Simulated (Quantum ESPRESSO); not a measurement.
Input of a Quantum ESPRESSO 7.5 run:

File pw.in:

```
&CONTROL
  calculation = 'scf'
  prefix = 'pwscf'
  outdir = './tmp'
  pseudo_dir = './pseudo'
  tprnfor = .true.
  tstress = .true.
  disk_io = 'nowf'
/
&SYSTEM
  ibrav = 0
  nat = 2
  ntyp = 2
  ecutwfc = 45
  ecutrho = 360
  nbnd = 23
  occupations = 'smearing'
  smearing = 'fd'
  degauss = 0.00367493
  nspin = 2
  starting_magnetization(1) = 0
  starting_magnetization(2) = 0.2667
/
&ELECTRONS
  conv_thr = 4d-10
  electron_maxstep = 120
  mixing_beta = 0.3
/
ATOMIC_SPECIES
Au   196.9666 au_pbesol_v1.uspp.F.UPF
Mn    54.9380 mn_pbesol_v1.5.uspp.F.UPF
CELL_PARAMETERS angstrom
   3.1887250000    0.0000000000    0.0000000000
   0.0000000000    3.1887250000    0.0000000000
   0.0000000000    0.0000000000    3.3098630000
ATOMIC_POSITIONS crystal
Au    -0.0184080000   -0.0064360000    0.0100240000
Mn     0.4989240000    0.5015910000    0.5034320000
K_POINTS automatic
8 8 8 0 0 0
```

Potentials or basis: GBRV 1.5 PBEsol.

Run with:

```console
$ OMP_NUM_THREADS=1 mpirun -n 2 pw.x -nk 2 -in pw.in > pw.out
```

(1) Estimate the band gap on the k mesh.

(2) Predict the pressure.

Answers

(1) none (metal or under the smearing width).

(2) -7.7 GPa.

Cost: the PBEsol single point behind this (2 atoms in its input) took 1.7 min on 2 MPI ranks of Arm Neoverse V2. The host was shared with other jobs.
